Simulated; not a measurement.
A 4-atom cell of BaSrO2 (P4/mmm) from a materials database, relaxed with r2SCAN, was run under altered settings. All numbers are computed, without spin polarisation but where a row says otherwise.

```yaml
crystal:
  lattice:
    - [3.79958, 0.00000, 0.00000]
    - [0.00000, 3.79958, 0.00000]
    - [0.00000, 0.00000, 5.36841]
  atoms:
    - { symbol: Ba, position: [0.50000, 0.50000, 0.50000] }
    - { symbol: Sr, position: [0.00000, 0.00000, 0.00000] }
    - { symbol: O, position: [0.50000, 0.50000, 0.00000] }
    - { symbol: O, position: [0.00000, 0.00000, 0.50000] }
```

The base run's other keys:
```yaml
kpoints:
  mp_grid: { grid: [4, 4, 2] }
hamiltonian:
  xc: hse06
scf:
  occupations: { method: fixed }
  n_extra_bands: 5
```

It takes 14 iterations with 1489 plane waves at 420 eV and 12 k points, and leaves a mean stress of -0.13 GPa. The gap over this mesh is 3.573 eV. It ran on 4 threads of Arm Neoverse N1, on a shared host.

Outcomes, with energy and stress as changes against the base:
```tsv
setting	outcome	ΔF (meV/atom)	Δ mean stress (GPa)	gap on the mesh (eV)	iterations	wall time
PBE hybrid, exx coeff 0.5, unscreened	converged	–	-1.9	6.487	20	22 s
PBE hybrid, exx coeff 0.75, omega 0.2078 1/Å	converged	–	-3.5	6.514	24	23 s
PBE hybrid, exx coeff 0.1, omega 0.5 1/Å	converged	–	+1.2	2.510	12	18 s
scf.occupations: methfessel_paxton 0.05	converged	0.0	0.0	3.573	13	18 s
```
A dash marks a value that wasn't obtained or can't be compared. Stress is positive in compression. The base took 18 s. The base's mesh is coarse for a hybrid, so its own values aren't converged.

- PBE hybrid, exx coeff 0.5, unscreened. That is 50 % exact exchange, at all ranges, against HSE06's 25 % screened at 0.208 1/Å. The mean stress moves by -1.9 GPa and the gap on the mesh by +2.914 eV (to 6.487). Totals of different functionals aren't comparable.
- PBE hybrid, exx coeff 0.75, omega 0.2078 1/Å. That is 75 % exact exchange, screened with ω = 0.2078 1/Å, against HSE06's 25 % screened at 0.208 1/Å. The mean stress moves by -3.5 GPa and the gap on the mesh by +2.941 eV (to 6.514). Totals of different functionals aren't comparable. The program warns that on this mesh the truncation of the exchange isn't bounded, so part of the change can be an error of the mesh.
- PBE hybrid, exx coeff 0.1, omega 0.5 1/Å. That is 10 % exact exchange, screened with ω = 0.5 1/Å, against HSE06's 25 % screened at 0.208 1/Å. The mean stress moves by +1.2 GPa and the gap on the mesh by -1.063 eV (to 2.510). Totals of different functionals aren't comparable.

Within 1 meV an atom, 0.1 GPa and 0.005 eV of the base stay: scf.occupations: methfessel_paxton 0.05.

The runs are scalar-relativistic, without spin-orbit coupling.

The program warns that its thresholds are loose for a hybrid's stress.

The meshes of the hybrids are coarse, so their gaps aren't converged to the digits shown.
